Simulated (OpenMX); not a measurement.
TiH2:

```
CELL_PARAMETERS angstrom
-1.59650 1.59650 2.13350
1.59650 -1.59650 2.13350
1.59650 1.59650 -2.13350
ATOMIC_POSITIONS crystal
Ti 0.00000 0.00000 0.00000
H 0.25000 0.75000 0.50000
H 0.75000 0.25000 0.50000
```

- Program: OpenMX 3.8.5
- Task: single point
- Functional: PBE
- Potentials or basis: OpenMX 2013 PBE set, Ti7.0-s3p2d2, H6.0-s2p1, grid cutoff 400 Ry
- k mesh: 13 × 13 × 13
- Occupations: fermi-dirac, width 0.05 eV
- Spin: no spin polarisation

On this cell: pressure -1.2 GPa; largest force 0.005 eV/Å; band gap on the k mesh none (metal or under the smearing width).

The same run follows on a disturbed copy (atoms moved at random, drawn with an rms of 0.05 Å):

```xyz
3
Lattice="-1.5965 1.5965 2.1335 1.5965 -1.5965 2.1335 1.5965 1.5965 -2.1335" Properties=species:S:1:pos:R:3 pbc="T T T"
Ti   -0.0266   -0.0150    0.0369
H     1.5928    0.0201    1.1053
H     0.0207    1.6007    1.0660
```

Task: What does the disturbed cell give?

Result: The energy (extrapolated to zero smearing) moves by +4.4 meV/atom; pressure -1.0 GPa; largest force 0.392 eV/Å; band gap on the k mesh none (metal or under the smearing width).

Forces on the atoms (eV/Å):
```
Ti   0.272  0.242 -0.145
H   -0.080 -0.160 -0.054
H   -0.190 -0.081  0.196
```

Caveats: the basis of atomic orbitals isn't converged, which shifts pressures, moduli and gaps.

Of two timed runs behind this (PBE single point; inputs of 3 atoms), the shorter took 1.7 min of wall time and the longer 1.8 min, on one thread of Arm Neoverse V2. Launch command: `openmx TiH2.dat -nt 1 > TiH2.std`. The hosts were shared with other jobs, which can slow a run.
